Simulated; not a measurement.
**Relaxing gold (fcc)**

Level of theory: DFT, BLYP, plane waves (420 eV) with PAW, scalar-relativistic. The PAW files were generated under PBE, with cores re-solved for the functional.

k-point mesh 13×13×13, Fermi-Dirac smearing 0.1 eV, no spin polarisation. Cell and atoms relax.

Starting structure:

```yaml
crystal:
  lattice:
    - [0.0, 2.03912, 2.03912]
    - [2.03912, 0.0, 2.03912]
    - [2.03912, 2.03912, 0.0]
  atoms:
    - { symbol: Au, position: [0.0, 0.0, 0.0] }
hamiltonian:
  xc: blyp
  pseudopotentials:
    kind: paw
    paw:
      Au: "pseudopotentials/Au.paw"
basis:
  ecutwfc: 420
  fft_grid_basis: typed
kpoints:
  mp_grid: { grid: [13, 13, 13], shift: [0, 0, 0] }
magnetization:
  spin_polarized: false
scf:
  occupations: { method: fermi_dirac, width: 0.1 }
relax:
  max_steps: 60
  f_tol: 0.01
  cell: {}
```

Task: What cell does the relaxation end in?

Result: Fm-3m with a = 4.270 Å; 19.46 Å³ per atom against 16.96 at the start (14.7 %).

Task: How much energy does the relaxation gain?

Result: 140.0 meV per atom.

Path of the relaxation (the plane waves are chosen anew near the end, which can shift the energy a little):

```tsv
step	E − E(final) (meV/atom)	V (Å³/atom)	P (GPa)	max force (eV/Å)
0	140.01	16.957	21.02	0.000
1	1.05	19.560	-0.53	0.000
2	0.87	19.487	-0.15	0.000
3	0.84	19.458	0.00	0.000
4	0.00	19.458	-0.02	0.000
```

Timing: a run of the BLYP relaxation behind this needed 2.8 s (wall time) on 4 threads (processor not recorded). The program was a development build.
